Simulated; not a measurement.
What does this script print? It uses an electronic-structure code, Python API.

`ta2co3ge.py`
```python
'''Write the input file for Ta2Co3Ge without running it.'''

import dft as az

FILLING = 'Marzari-Vanderbilt'
MESH = (7, 7, 4)
BETA = 0.7
FUNCTIONAL = 'r2scan'
VDW = 'd4'

xtal = (
    az.Lattice.from_parameters(4.849746, 4.849746, 7.580922, alpha=90.0, beta=90.0, gamma=120.0)
    .atom('Ta', (2 / 3, 1 / 3, 0.439207))
    .atom('Ta', (1 / 3, 2 / 3, 0.560793))
    .atom('Ta', (1 / 3, 2 / 3, 0.939207))
    .atom('Ta', (2 / 3, 1 / 3, 0.060793))
    .atom('Co', (0.171294, 0.342588, 0.25), moment=2.5)
    .atom('Co', (0.657412, 0.828706, 0.25), moment=-2.5)
    .atom('Co', (0.171294, 0.828706, 0.25), moment=2.5)
    .atom('Co', (0.828706, 0.657412, 0.75), moment=-2.5)
    .atom('Co', (0.342588, 0.171294, 0.75), moment=2.5)
    .atom('Co', (0.828706, 0.171294, 0.75), moment=-2.5)
    .atom('Ge', (0.0, 0.0, 0.5))
    .atom('Ge', (0.0, 0.0, 0.0))
)

model = xtal.calculation()
model = model.occupations(FILLING, width=100 * az.meV)
model = model.kpoints(*MESH, center='gamma').mixing('anderson', beta=BETA)
model = model.functional(FUNCTIONAL, dispersion=VDW).spin(az.SpinTreatment.COLLINEAR)
model = model.relax(cell=True, pressure=0)
print(model.to_yaml(atoms='all'))
```

```console
$ python ta2co3ge.py
crystal:
  lattice:
    - [4.849746, 0.0, 0.0]
    - [-2.424872999999999, 4.200003237901966, 0.0]
    - [4.641975930942875e-16, 8.040138159904896e-16, 7.580922000000001]
  atoms:
    - { symbol: Ta, position: [0.6666666666666666, 0.3333333333333333, 0.439207] }
    - { symbol: Ta, position: [0.3333333333333333, 0.6666666666666666, 0.560793] }
    - { symbol: Ta, position: [0.3333333333333333, 0.6666666666666666, 0.939207] }
    - { symbol: Ta, position: [0.6666666666666666, 0.3333333333333333, 0.060793] }
    - { symbol: Co, position: [0.171294, 0.342588, 0.25], spin: 2.5 }
    - { symbol: Co, position: [0.657412, 0.828706, 0.25], spin: -2.5 }
    - { symbol: Co, position: [0.171294, 0.828706, 0.25], spin: 2.5 }
    - { symbol: Co, position: [0.828706, 0.657412, 0.75], spin: -2.5 }
    - { symbol: Co, position: [0.342588, 0.171294, 0.75], spin: 2.5 }
    - { symbol: Co, position: [0.828706, 0.171294, 0.75], spin: -2.5 }
    - { symbol: Ge, position: [0.0, 0.0, 0.5] }
    - { symbol: Ge, position: [0.0, 0.0, 0.0] }
kpoints:
  mp_grid:
    grid: [7, 7, 4]
    shift: [0.0, 0.0, 0.0]
hamiltonian:
  xc: r2scan
  dispersion: d4
magnetization:
  spin_polarized: true
scf:
  mixing:
    algorithm: anderson
    beta: 0.7
  occupations:
    method: cold
    width: 0.1
relax:
  cell:
    p_target: 0.0
```

The input is only written out: it wasn't run, and its settings aren't tested. The structure comes from a database and needn't be a stable phase.

The run behind this (12 atoms in its input) took 0.4 s on one thread of Arm Neoverse V1. The host was shared, and the program was a development build.
